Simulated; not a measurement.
# Which way does Ga2O3 + Al2Se3 ⇌ Ga2Se3 + Al2O3 run?

Plane-wave DFT with scalar-relativistic PAW potentials, cutoff 420 eV, Γ-centred meshes chosen by cell and gap, Gaussian smearing with energies taken to zero width. Every cell was relaxed (cell and atoms) in a run of its own, within the symmetry of its start. Functional: PBE.

Total energies hold large constants for each element; a whole number of eV per atom of each element is taken off below, which cancels in a balanced reaction.

```csv
compound,lowest structure computed,structures tried,V (Å³/atom),gap on mesh (eV),"E (eV per formula unit, common shift removed)"
Ga2O3,C2/m,3,10.96,2.01,-9.0596
Al2Se3,Cc,5,26.02,1.80,-3.4679
Ga2Se3,Cc,3,26.15,1.04,-3.2183
Al2O3,R-3c,5,8.76,5.85,-13.8044
```

Problem. Work out the reaction energy at 0 K.

Solution. ΔE = E(Ga2Se3) + E(Al2O3) − E(Ga2O3) − E(Al2Se3) = -4.495 eV, or -434 kJ per mole of reaction (-450 meV/atom). The right side is lower: Ga takes Se and Al takes O. Pauling's electronegativities (Al 1.61, Ga 1.81; O 3.44, Se 2.55) would pair Al with O, the most ionic bond; the result follows that. All four are computed as solids; where they are solids at ordinary conditions entropy changes little. A lower structure that wasn't tried would shift the value, and mixed crystals may lie lower than either side.

Timing: 4 timed runs behind this (PBE cell relaxation; inputs of 10 atoms) took 1.9 s to 6.3 min of wall time each, on 4 to 8 threads of various AMD EPYC, Arm Neoverse and Intel Xeon processors. Launch command of the longest: `dft run input.yaml --threads 4 --pin off --max-ram 8192MiB --backend cpu --events-out ev --progress --plain --runs-dir out`. The hosts were shared with other jobs. The program was a development build.
